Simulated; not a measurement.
**NaClO4: how the settings move a single-point run**

How sensitive is a single-point run of NaClO4 to its settings? A reference run comes first, then one run with altered input.

Computed with an electronic-structure code (reference: DFT, r2SCAN, all-electron PAW with datasets made for the crystal, scalar-relativistic, unless a step's input says otherwise).

## (1) The structure to begin with

Symmetry: F-43m, No. 216, cubic system. Conventional cell: a = 7.250 Å, b = 7.250 Å, c = 7.250 Å, α = 90.00°, β = 90.00°, γ = 90.00°. Around Na (site symmetry -43m) lie 12 O at 3.00 Å. Around Cl (site symmetry -43m) lie 4 O at 1.59 Å. Around O (site symmetry 3m) lie 1 Cl at 1.59 Å.

Coordinates:

```
Na Cl O
1.0
     0.00000    3.62500    3.62500
     3.62500    0.00000    3.62500
     3.62500    3.62500    0.00000
Na Cl O
1 1 4
Direct
  0.50000 0.50000 0.50000
  0.00000 0.00000 0.00000
  0.12700 0.12700 0.12700
  0.61900 0.12700 0.12700
  0.12700 0.12700 0.61900
  0.12700 0.61900 0.12700
```

## (2) Baseline

input.yaml reads:

```yaml
crystal:
  lattice:
    - [0.0, 3.625, 3.625]
    - [3.625, 0.0, 3.625]
    - [3.625, 3.625, 0.0]
  atoms:
    - { symbol: Na, position: [0.5, 0.5, 0.5] }
    - { symbol: Cl, position: [0.0, 0.0, 0.0] }
    - { symbol: O, position: [0.127, 0.127, 0.127] }
    - { symbol: O, position: [0.619, 0.127, 0.127] }
    - { symbol: O, position: [0.127, 0.127, 0.619] }
    - { symbol: O, position: [0.127, 0.619, 0.127] }
kpoints:
  mp_grid: { grid: [5, 5, 5] }
  band_path:
    path:
      - [0.0, 0.0, 0.0]
      - [-0.5, -0.5, 0.0]
      - [-0.375, -0.375, 0.25]
      - [-0.375, 0.0, 0.375]
      - [0.0, 0.0, 0.0]
      - [0.0, 0.0, 0.5]
      - [-0.5, -0.25, 0.25]
      - [-0.5, -0.5, 0.0]
    npoints: 8
scf:
  occupations: { method: fermi_dirac, width: 0.02 }
hamiltonian:
  xc: r2scan
  pseudopotentials: { kind: all_electron, datasets: crystal }
output:
  forces: true
  stress: true
  eigenvalues: true
  efg: { contact_densities: true }
```

The run is started by

```
$ dft run input.yaml --threads 2 --pin off --max-ram 5120MiB --backend cpu --events-out ev --progress --plain --runs-dir out
```

From the output:

```text
[...]
Basis set: ecut = 580 eV, 2975 PW (Γ), exchange–correlation on 162×162×162 points (27 copies of the dense FFT grid, shifted against one another)
[...]
k-points: 10 of 125 (time reversal used)
[...]
SCF iter   1: F=—  HF=-25179.566936 eV  |F-HF|=—  |Δ(HF+E_count)|=         —  Δρ=1.50e-1  dr2=2.41e1  dr2_τ=1.96e0  ethr=6.03e-2  ⟨swp⟩=2.0  Hψ=1409  notcnv=0
preconditioner: auto → none  [insulator: Δε(μ)=4.391 eV  Ē_g=17.770 eV  σ=0.020 eV  W_gap=1.00  n_scr=14 (ndim 8)  ℏωp=23.5 eV  f_vac=0.134  D(μ)=0.00/eV (n_scr^D=0)  ε∞_Penn≈2.7]
SCF iter   2: F=—  HF=-25176.759214 eV  |F-HF|=—  |Δ(HF+E_count)|=    2.81e0  Δρ=1.14e-1  dr2=1.31e1  dr2_τ=3.18e0  ethr=6.01e-2  ⟨swp⟩=3.0  Hψ=716  notcnv=0
[...]
SCF iter   9: F=—  HF=-25173.844781 eV  |F-HF|=—  |Δ(HF+E_count)|=   1.63e-7  Δρ=7.96e-6  dr2=4.87e-8  dr2_τ=8.50e-9  ethr=4.76e-10  ⟨swp⟩=4.1  Hψ=699  notcnv=0
SCF iter  10: F=-25173.844781 eV  HF=-25173.844781 eV  |F-HF|=7.20e-10  |Δ(HF+E_count)|=   2.97e-8  Δρ=1.88e-6  dr2=1.38e-9  dr2_τ=3.35e-10  ethr=1.22e-10  ⟨swp⟩=3.0  Hψ=513  notcnv=0
[...]
SCF converged after 10 iterations
Free energy (F): -25173.844778 eV
[...]
E sigma→0 (E₀):  -25173.844778 eV
[...]
Fermi energy:    2.558354 eV
[...]
  P = ⅓ Tr σ = -13.1237 GPa (-131.237 kbar)
[...]
```

Run time: 64 s. Hardware: 2 threads of AMD EPYC 7R43 (Zen 3), shared host; peak memory 1.7 GiB.

## (3) Changed: xc revpbe

input.yaml: that of step 2 with these lines changed.

```diff
@@ -28,3 +28,3 @@
 hamiltonian:
-  xc: r2scan
+  xc: revpbe
   pseudopotentials: { kind: all_electron, datasets: crystal }
```

The run is started by

```
$ dft run input.yaml --threads 2 --pin off --max-ram 5120MiB --backend cpu --events-out ev --progress --plain --runs-dir out
```

Standard output:

```text
hamiltonian.pseudopotentials.datasets: crystal makes datasets for this crystal and solves the spheres of its atoms anew in each pass: cutoff 580.0 eV, the density's 2320.0 eV; for an error of 0.50 meV an atom under PBE, 3.0 meV for the cell; an energy difference from a run of another recipe may be off by several times the error for the cell, under r2SCAN by more, where some 0.1 meV an atom stays at smaller errors; O in spheres of 0.799 Å, 6 of its electrons in bands; Na in spheres of 1.376 Å, 9 of its electrons in bands; Cl in spheres of 0.788 Å, 7 of its electrons in bands, 8 on its site; only band paths and densities of states list, in semicore columns, the levels of the semicore shells that are solved separately: 2s of Cl, 2p of Cl
Engine: dft
Pseudopotentials: kind: all_electron
Pseudopotential: Na, paw, valence charge 9, recommended cutoff 580 eV (normal), Koelling and Harmon's equation, gaussian nucleus
Pseudopotential: Cl, paw, valence charge 15, recommended cutoff 580 eV (normal), Koelling and Harmon's equation, gaussian nucleus
Pseudopotential: O, paw, valence charge 6, recommended cutoff 580 eV (normal), Koelling and Harmon's equation, gaussian nucleus
Functional definition: revPBE
  parameter kappa = 1.245
  parameter beta = 0.06672455060314922
  exchange = pbe_x(kappa = kappa, mu = beta*pi^2/3)
  correlation = pbe_c(beta = beta)
Crystal: 6 atoms, lattice volume = 95.270 Å³
Basis set: ecut = 580 eV, 2975 PW (Γ), exchange–correlation on 90×90×90 points (8 copies of the dense FFT grid, shifted against one another)
Bands: 26, of which v1, the nominal top of the filled ones, is band 20 counted from 1 (19 counted from 0)
Symmetry: 24 space group operations
Space group: F-43m (ITA 216), of the structure as read, at distance tolerance 4.6e-5 Å
k-points: 10 of 125 (time reversal used)
Non-local potential: Na, projectors of the file, l = 0: 2, l = 1: 2
Non-local potential: Cl, projectors of the file, l = 0: 1, l = 1: 1, l = 2: 2
Non-local potential: O, projectors of the file, l = 0: 1, l = 1: 1
PAW form: soft (Blöchl's): semilocal exchange-correlation on the pseudo side does not see the compensation charge
PAW one-centre angular grid: Na, 110 points (default); XC on its mesh's 2019 points in the sphere
PAW one-centre angular grid: Cl, 110 points (default); XC on its mesh's 1795 points in the sphere
PAW one-centre angular grid: O, 110 points (default); XC on its mesh's 1871 points in the sphere
Initial density: superposition of atomic densities (neutral atoms: chi_scale 0, normalization atom)
Initial wavefunctions: pseudopotential atomic-orbital guess
Functional: x = revpbe(κ = 1.245, μ = 0.2195149727645171), c = pbe(β = 0.06672455060314922)
iter 1 solved again at ethr=6.19e-2 eV; its pass at ethr=1.00e-1 eV (dr2=2.48e1 eV) is discarded
SCF iter   1: F=—  HF=-25178.837441 eV  |F-HF|=—  |Δ(HF+E_count)|=         —  Δρ=1.55e-1  dr2=2.45e1  ethr=6.19e-2  ⟨swp⟩=2.0  Hψ=1390  notcnv=0
preconditioner: auto → none  [insulator: Δε(μ)=4.068 eV  Ē_g=16.891 eV  σ=0.020 eV  W_gap=1.00  n_scr=14 (ndim 8)  ℏωp=23.5 eV  f_vac=0.132  D(μ)=0.00/eV (n_scr^D=0)  ε∞_Penn≈2.9]
SCF iter   2: F=—  HF=-25177.101960 eV  |F-HF|=—  |Δ(HF+E_count)|=    1.74e0  Δρ=1.31e-1  dr2=1.81e1  ethr=6.13e-2  ⟨swp⟩=3.9  Hψ=729  notcnv=0
iter 3 solved again at ethr=8.77e-4 eV; its pass at ethr=4.52e-2 eV (dr2=3.51e-1 eV) is discarded
SCF iter   3: F=—  HF=-25173.020448 eV  |F-HF|=—  |Δ(HF+E_count)|=    4.08e0  Δρ=3.08e-2  dr2=3.52e-1  ethr=8.77e-4  ⟨swp⟩=3.4  Hψ=1164  notcnv=0
SCF iter   4: F=—  HF=-25173.007386 eV  |F-HF|=—  |Δ(HF+E_count)|=   1.31e-2  Δρ=6.41e-3  dr2=5.61e-2  ethr=8.77e-4  ⟨swp⟩=4.0  Hψ=614  notcnv=0
SCF iter   5: F=—  HF=-25172.989899 eV  |F-HF|=—  |Δ(HF+E_count)|=   1.75e-2  Δρ=2.17e-3  dr2=4.20e-3  ethr=1.40e-4  ⟨swp⟩=3.0  Hψ=719  notcnv=0
SCF iter   6: F=—  HF=-25172.990573 eV  |F-HF|=—  |Δ(HF+E_count)|=   6.74e-4  Δρ=9.09e-4  dr2=9.99e-4  ethr=1.05e-5  ⟨swp⟩=3.2  Hψ=711  notcnv=0
SCF iter   7: F=—  HF=-25172.990309 eV  |F-HF|=—  |Δ(HF+E_count)|=   2.64e-4  Δρ=1.01e-4  dr2=6.94e-6  ethr=2.50e-6  ⟨swp⟩=3.0  Hψ=593  notcnv=0
SCF iter   8: F=—  HF=-25172.990317 eV  |F-HF|=—  |Δ(HF+E_count)|=   7.84e-6  Δρ=7.74e-5  dr2=3.21e-6  ethr=1.74e-8  ⟨swp⟩=4.0  Hψ=718  notcnv=0
SCF iter   9: F=—  HF=-25172.990316 eV  |F-HF|=—  |Δ(HF+E_count)|=   9.93e-7  Δρ=1.41e-5  dr2=5.73e-8  ethr=8.03e-9  ⟨swp⟩=3.0  Hψ=492  notcnv=0
SCF iter  10: F=-25172.990316 eV  HF=-25172.990316 eV  |F-HF|=5.24e-9  |Δ(HF+E_count)|=   2.15e-9  Δρ=1.59e-6  dr2=9.58e-10  ethr=1.43e-10  ⟨swp⟩=3.9  Hψ=674  notcnv=0
SCF 1 converged in 10 iterations: F = -25172.990312 eV  dr2 = 9.58e-10
  Residual-converged pass: ⟨swp⟩=3.2  Hψ=586  notcnv=0  max |occ|·‖R‖ = 5.9e-6 eV (tolerance 6.7e-6 eV)  dr2=1.04e-9  dr2_onsite=1.93e-8  max |Δocc| = 0.0e0
NSCF: frozen V_eff on 57 k-points
SCF converged after 10 iterations
Free energy (F): -25172.990312 eV
Harris-Foulkes:  -25172.990312 eV  (|F-HF|=5.24e-9)
Internal energy: -25172.990312 eV  (E = F + TS)
E sigma→0 (E₀):  -25172.990312 eV
Past the cutoff: the bands carry plane waves up to 1.75 times it, of which those up to 1.5 times it add -0.000104 eV an atom, each by itself; the spheres take 0.000122 eV an atom off the energy for waves past 1.75 times it
By the cutoff:   a pressure is off by up to 0.006 GPa (1.2 times the spheres' own share and the shells' term, over an atom's volume, and 0.004 GPa: a bound that held against runs at twice the plane waves)
Past the cutoffs: a stress includes 0.0018 GPa for waves and charges beyond them, in addition to the slope of what the spheres take
In the spheres:  the bands' charges fall short by 1.4e-6 e at most (sound up to 1e-3), those of shells solved beside the bands by 8.8e-9 e (sound up to 5e-4)
Fermi energy:    2.908596 eV
--- Per-component energies (eV) ---
  The terms above E_closure are by the made datasets' own strengths, without shells solved beside the bands.
--- Forces (eV/Å), atoms counted from 1 ---
  atom   1  Na    -0.00000000     0.00000000     0.00000000
  atom   2  Cl     0.00000000    -0.00000000     0.00000000
  atom   3  O     -2.41145324    -2.41145324    -2.41145324
  atom   4  O     -2.41145324     2.41145324     2.41145324
  atom   5  O      2.41145324     2.41145324    -2.41145324
  atom   6  O      2.41145324    -2.41145324     2.41145324
  max |Σ_I F_I| component: 1.33e-15 eV/Å
--- Stress (GPa, compression-positive) ---
       -8.160828      -0.000000      -0.000000
       -0.000000      -8.160828       0.000000
       -0.000000       0.000000      -8.160828
  P = ⅓ Tr σ = -8.1608 GPa (-81.608 kbar)
  It holds what live shells' own plane waves past their cutoff add
--- PAW observables at the nuclei: V_zz in 10²¹ V/m², potentials from the cell's mean, atoms counted from 1 ---
  atom   1  Na V_zz =    -0.000000   η = 0.0000   by run symmetry: forbidden
            electrostatic potential = -974.209865 V   contact ρ = 5911.968726 e/Å³
  atom   2  Cl V_zz =    +0.000000   η = 0.0000   by run symmetry: forbidden
            electrostatic potential = -1762.867558 V   contact ρ = 24139.253169 e/Å³
  atom   3  O  V_zz =   +24.545237   η = 0.0000   by run symmetry: allowed
            electrostatic potential = -616.684438 V   contact ρ = 2167.489718 e/Å³
  atom   4  O  V_zz =   +24.545237   η = 0.0000   by run symmetry: allowed
            electrostatic potential = -616.684438 V   contact ρ = 2167.489718 e/Å³
  atom   5  O  V_zz =   +24.545237   η = 0.0000   by run symmetry: allowed
            electrostatic potential = -616.684438 V   contact ρ = 2167.489718 e/Å³
  atom   6  O  V_zz =   +24.545237   η = 0.0000   by run symmetry: allowed
            electrostatic potential = -616.684438 V   contact ρ = 2167.489718 e/Å³
--- Band table (eV; the first three rows and the last of 10) ---
  k-point 0: bands = ["-48.7613", "-22.2941", "-20.5432", "-20.5432", "-20.5432", "-16.7925", "-16.7925", "-16.7925", "-10.4555", "-5.3378", "-5.3378", "-5.3378", "-0.9988", "-0.9988", "0.0029", "0.0029", "0.0029", "1.6406", "1.6406", "1.6406", "4.1140", "6.6369", "6.6369"]
  k-point 1: bands = ["-48.7613", "-22.2763", "-20.5432", "-20.5432", "-20.5424", "-16.8954", "-16.7966", "-16.7966", "-10.1773", "-5.4606", "-5.2590", "-5.2590", "-0.9620", "-0.9620", "-0.5828", "-0.0540", "-0.0540", "1.3662", "1.3662", "1.6429", "4.5976", "6.7384", "6.8999"]
  k-point 2: bands = ["-48.7613", "-22.2468", "-20.5433", "-20.5433", "-20.5411", "-17.0537", "-16.8031", "-16.8031", "-9.6845", "-5.7103", "-5.1246", "-5.1246", "-1.3396", "-0.8399", "-0.8399", "-0.2380", "-0.2380", "0.9846", "0.9846", "1.6467", "5.1014", "7.0868", "7.2936"]
  k-point 9: bands = ["-48.7613", "-22.2262", "-20.5451", "-20.5441", "-20.5424", "-17.1294", "-16.8172", "-16.8123", "-9.3040", "-6.1514", "-4.9645", "-4.9010", "-1.3954", "-1.0590", "-0.7620", "-0.5351", "-0.1190", "0.7232", "0.9627", "1.1757", "5.8850", "6.9584", "7.4804"]
```

It took 40 s on 2 threads of AMD EPYC 7R43 (Zen 3), shared host; peak memory 1.4 GiB.

After a change of functional the difference of the totals has no physical meaning; the pressure goes from -13.1 to -8.2 GPa, the gap on the mesh goes from 2.98 to 2.47 eV and the largest force goes from 4.75 to 4.18 eV/Å. At this fixed cell a higher pressure means that this functional prefers a larger volume than the reference. Cost: 40 s against 64 s.

## (4) Side by side

```tsv
run	ending	energy change	pressure (GPa)	gap (eV)	force (eV/Å)	cycles	time
reference	converged	-	-13.1	2.98	4.75	10	64 s
1: xc revpbe	converged	not comparable	-8.2	2.47	4.18	10	40 s
```

Residual by cycle in the longest SCF loop of each run; runs are numbered as in the table. The quantity is the density residual dr2, in eV.

```tsv
cycle	reference	run 1
1	24.1	24.5
2	13.1	18.1
3	0.312	0.352
4	0.0206	0.0561
5	9.2e-4	0.0042
6	4.6e-5	1.0e-3
7	1.6e-5	6.9e-6
8	1.9e-7	3.2e-6
9	4.9e-8	5.7e-8
10	1.4e-9	9.6e-10
```

A change of functional puts the total energy on another scale; the pressure goes from -13.1 to -8.2 GPa, the gap on the mesh goes from 2.98 to 2.47 eV and the largest force goes from 4.75 to 4.18 eV/Å. At this fixed cell a higher pressure means that this functional prefers a larger volume than the reference. Cost: 40 s against 64 s. The structure is not at rest: the sound run finds -13 GPa, so these are no properties of the relaxed crystal. 

The datasets were made anew for the changed input, so energy differences between these runs can be off by several times the datasets' stated error.

These are semilocal Kohn-Sham gaps, which aren't the measured quantity. Such gaps usually fall short of the measured ones.
